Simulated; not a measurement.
SrAs2Pd2:

```
Pd Sr As
1.0
    -2.19903    2.19903    5.15455
     2.19903   -2.19903    5.15455
     2.19903    2.19903   -5.15455
Pd Sr As
2 1 2
Cartesian
  2.1990 0.0000 2.5773
  0.0000 2.1990 2.5773
  0.0000 0.0000 0.0000
  0.0000 0.0000 3.8784
  0.0000 0.0000 6.4307
```

The cell is a database's computed one.

```yaml
Program: an electronic-structure code
Task: relaxation of cell and atoms
Functional: RPBE
Potentials_or_basis: built-in PAW
Cutoff: "420 eV (not typed: the program's choice for these potentials)"
k_mesh: 9 × 9 × 9
Occupations: fermi-dirac, width 0.05 eV
Spin: no spin polarisation
```

At the start: volume 19.94 Å³/atom.

Task: Where does the relaxation end?

Result: It ends after 5 steps and the volume is 21.05 Å³/atom (+5.6 %); space group I4/mmm (No. 139, to 0.05 Å).

The path:
```csv
step,energy change (eV),largest force (eV/Å),volume (Å³)
1,0.0000,0.1151,99.70
2,-0.0692,0.1060,105.94
3,-0.0716,0.0414,105.28
4,-0.0718,0.0062,105.24
5,-0.0729,0.0063,105.24
```

Final structure:
```cif
data_structure
_symmetry_space_group_name_H-M 'P 1'
_symmetry_Int_Tables_number 1
_cell_length_a 6.1168
_cell_length_b 6.1168
_cell_length_c 6.1168
_cell_angle_alpha 136.980
_cell_angle_beta 136.980
_cell_angle_gamma 62.469
_cell_volume 105.24
loop_
_atom_site_label
_atom_site_type_symbol
_atom_site_fract_x
_atom_site_fract_y
_atom_site_fract_z
_atom_site_occupancy
Pd1 Pd 0.25000 0.75000 0.50000 1
Pd2 Pd 0.75000 0.25000 0.50000 1
Sr1 Sr 0.00000 0.00000 0.00000 1
As1 As 0.37453 0.37453 0.00000 1
As2 As 0.62547 0.62547 0.00000 1
```

Caveat: the plane-wave basis is chosen anew once the cell has moved, so the energies of steps on either side of that aren't comparable; the PAW data sets come from PBE, with cores solved anew for the run's functional, which leaves a small shift of forces and pressure.

Run time: the RPBE cell relaxation behind this (5 atoms in its input) took 29 s of wall time on 2 threads of Intel Xeon Platinum 8488C (Sapphire Rapids), with a peak memory of 0.68 GiB. The command was `dft run input.yaml --threads 2 --pin off --max-ram 5632MiB --backend cpu --events-out ev --progress --plain --runs-dir out`. The host was shared with other jobs. The program was a development build.
